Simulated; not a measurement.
Input and command of a calculation (plane waves; scalar-relativistic PAW potentials unless the input names others):

```yaml
crystal:
  lattice:
    - [1.2327689981, -2.1341461166, 0.0]
    - [1.2327689981, 2.1341461166, 0.0]
    - [0.0, 0.0, 6.7989836842]
  atoms:
    - { symbol: C, position: [0.0833101797, 0.9166898203, 0.7499969754] }
    - { symbol: C, position: [0.5833101797, 0.4166898203, 0.2500030246] }
    - { symbol: C, position: [0.9166898203, 0.0833101797, 0.2500030246] }
    - { symbol: C, position: [0.4166898203, 0.5833101797, 0.7499969754] }
basis:
  ecutwfc: 420
kpoints:
  mp_grid: { grid: [24, 24, 8] }
hamiltonian:
  xc: pbe
  dispersion: d3bj
  pseudopotentials: { kind: nc }
scf:
  occupations: { method: gaussian, width: 0.15 }
  max_iter: 80
output:
  forces: true
  eigenvalues: true
  stress: true
magnetization:
  spin_polarized: true
  spin_orbit: true
```

```bash
dft run input.yaml --threads 1 --pin off --max-ram 2560MiB --backend cpu --events-out ev --progress --plain --runs-dir out
```

Problem. What will the program do with this input?

Solution. The program refuses it, because of spin-orbit coupling on scalar files and without noncollinear: true (magnetization: not typed → {"spin_polarized": true, "spin_orbit": true}; hamiltonian.pseudopotentials: not typed → {"kind": "nc"}). Without those keys it is accepted.

Abridged log:
```
Error: 2 input errors — fix all and re-run
  1. inconsistent input (magnetization.spin_orbit, magnetization.noncollinear): true requires noncollinear: true — spin–orbit coupling acts on 2-spinor wavefunctions; set both flags
  2. inconsistent input (magnetization.spin_orbit, hamiltonian.pseudopotentials.kind): true requires a fully-relativistic hamiltonian.pseudopotentials.kind (nc_fr or paw_fr), or kind: all_electron without datasets and paw, which then solves Dirac's equation on LAPW. paw_fr resolves this project's PAW files (source: dft) by j as it reads them
```